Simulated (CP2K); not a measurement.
Runs of CP2K 2026.2 on Ta2O5. The typed cell holds 7 atoms: a = 3.401 Å, b = 3.860 Å, c = 8.212 Å, α = 90.75°, β = 94.89°, γ = 90.12°. The cell comes from a database or a generator and needn't be the stable form of this composition.

```tsv
level	potentials or basis	smearing	EPS_DEFAULT	points a segment of the path (NPOINTS)	bands added on the path	CUTOFF of the grids	gap on the mesh (eV)	pressure (GPa)
PBEsol	POTENTIAL_UZH Ta GTH-PBE-q13, O GTH-PBE-q6; TZVP-MOLOPT-PBE-GTH basis	fermi-dirac 0.05 eV	1.0E-10	8	4	600 Ry	2.54	(b)
LDA	GTH_POTENTIALS Ta GTH-PADE-q13, O GTH-PADE-q6; TZVP-MOLOPT-PBE-GTH basis	fermi-dirac 0.1 eV	1.0E-9	6	4	600 Ry	2.85	-45.5
r2SCAN	POTENTIAL_UZH Ta GTH-SCAN-q13, O GTH-SCAN-q6; TZVP-MOLOPT-SCAN-GTH basis	fermi-dirac 0.01 eV	1.0E-9	6	4	850 Ry	2.95	-9.9
TB-mBJ	POTENTIAL_UZH Ta GTH-PBE-q13, O GTH-PBE-q6; TZVP-MOLOPT-PBE-GTH basis	fermi-dirac 0.05 eV	1.0E-9	10	2	850 Ry	(a)	-
```

Alike in all rows: task band structure; no spin polarisation; cell as given; k mesh 8 × 7 × 4.

Fill in the values left out.

(a) 2.78; (b) -8.0.

Caveats: spin-orbit coupling is left out, which moves the levels of the heavy elements; the basis of atomic orbitals isn't converged, which shifts pressures, moduli and gaps; the potentials were made for another functional, which shifts forces and pressure (some runs); the pressure on the cell as given is tens of GPa (some runs); forces of over 1 eV/Å show positions far from the minimum, so gaps and moduli don't describe the material at rest (some runs); this is a model potential without an energy functional, so only levels have meaning (some runs).

A k mesh can miss the band edges, and the runs leave out spin-orbit coupling on Ta.

Wall time of the runs with 7 atoms in the input: LDA band structure, 62 s; PBEsol band structure, 69 s; r2SCAN band structure, 1.7 min; TB-mBJ band structure, 3.3 min. They ran on 4 MPI ranks of Arm Neoverse V1. Launch command: `OMP_NUM_THREADS=1 mpirun -n 4 cp2k.psmp -i ta2o5_bands.inp -o ta2o5_bands.out`. The times give a sense of scale, and aren't a controlled comparison. The hosts were shared with other jobs, which can slow a run.
